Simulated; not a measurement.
**EuAl$_{2}$Ge$_{2}$: levels along high-symmetry lines**

```xyz
5
Lattice="4.2140 0.0000 0.0000 -2.1070 3.6494 0.0000 0.0000 0.0000 7.3200" Properties=species:S:1:pos:R:3 pbc="T T T"
Eu    0.0000    0.0000    0.0000
Al    0.0000    2.4330    4.6724
Al    2.1070    1.2165    2.6476
Ge    0.0000    2.4330    1.9647
Ge    2.1070    1.2165    5.3553
```

Atoms are numbered in the order listed.

Structure: COD 1519096, as refined from experiment and not relaxed.

Where the f shell is localised, expect the real compound to differ from this run without U.

Other magnetic orders may lie lower; this is the state that the run reached.

Spin–orbit coupling is left out, though it moves levels of the heavy atoms by tenths of an eV or more.

Level of theory: DFT, PBE, all-electron LAPW, scalar-relativistic.

The runs use a Γ-centred 8×8×4 k mesh, Fermi–Dirac smearing of 0.03 eV, basis error target 1 meV/atom, spin-polarised from start moments Eu1 7 μB, ending with a cell moment of 6.91 μB.

Points in fractions of the reciprocal vectors of this cell: Γ (0, 0, 0), M (0.5, 0, 0), K (0.333, 0.333, 0), A (0, 0, 0.5), L (0.5, 0, 0.5), H (0.333, 0.333, 0.5). The path joins them by straight lines in the order Γ–M–K–Γ–A–L–H–A–L; legs that retrace an earlier one aren't tabulated. Energies are in eV from the Fermi level.

Metal or insulator at this level of theory?

No gap opens: metallic or semimetallic.

Tabulate bands 50 to 56 of the spin-up channel, counted from the lowest band of the run, along the path.


```csv
k (1/Å),point,band 50,band 51,band 52,band 53,band 54,band 55,band 56
0.00,Γ,-0.18,0.05,0.53,0.53,0.69,1.02,1.80
0.22,,-0.19,-0.10,0.13,0.20,0.71,1.38,1.85
0.43,,-0.22,-0.20,-0.13,-0.09,0.27,1.66,2.10
0.65,,-0.24,-0.23,-0.20,-0.17,-0.16,1.70,2.60
0.86,M,-0.29,-0.24,-0.23,-0.19,-0.17,1.69,2.38
0.99,,-0.28,-0.24,-0.24,-0.19,0.21,1.73,2.59
1.11,,-0.27,-0.24,-0.24,-0.19,1.21,1.85,2.77
1.23,,-0.26,-0.24,-0.24,-0.20,1.93,2.11,2.48
1.36,K,-0.25,-0.25,-0.25,-0.20,1.84,2.38,2.38
1.61,,-0.27,-0.24,-0.24,-0.19,2.00,2.02,2.42
1.85,,-0.24,-0.22,-0.22,-0.10,1.15,1.72,2.42
2.10,,-0.19,-0.12,-0.06,0.31,0.79,1.48,1.99
2.35,Γ,-0.18,0.05,0.53,0.53,0.69,1.02,1.80
2.46,,-0.18,-0.09,0.34,0.40,0.40,1.52,1.79
2.57,,-0.21,-0.18,0.17,0.17,0.20,1.68,1.68
2.67,,-0.24,-0.18,-0.01,-0.01,0.14,1.57,1.57
2.78,A,-0.24,-0.18,-0.08,-0.08,0.11,1.53,1.53
3.00,,-0.24,-0.23,-0.19,-0.10,0.82,2.06,2.13
3.21,,-0.24,-0.24,-0.23,-0.05,0.60,1.36,2.08
3.43,,-0.24,-0.24,-0.23,-0.02,0.19,0.94,1.28
3.64,L,-0.24,-0.23,-0.22,-0.12,-0.02,0.68,1.58
3.77,,-0.25,-0.24,-0.22,-0.12,0.18,1.02,1.49
3.89,,-0.25,-0.23,-0.21,-0.16,0.49,1.31,1.93
4.01,,-0.25,-0.23,-0.20,-0.19,0.82,1.14,2.97
4.14,H,-0.25,-0.21,-0.21,-0.20,1.03,1.03,3.39
4.39,,-0.26,-0.24,-0.20,-0.17,0.78,1.06,3.09
4.64,,-0.26,-0.24,-0.20,-0.16,1.04,1.52,2.29
4.88,,-0.24,-0.24,-0.17,-0.16,1.08,1.78,2.36
5.13,A,-0.24,-0.18,-0.08,-0.08,0.11,1.53,1.53
```

Time and hardware: the run behind this (5 atoms in its input) took 1.7 min (wall time) on 2 threads (processor not recorded). The program was a development build.
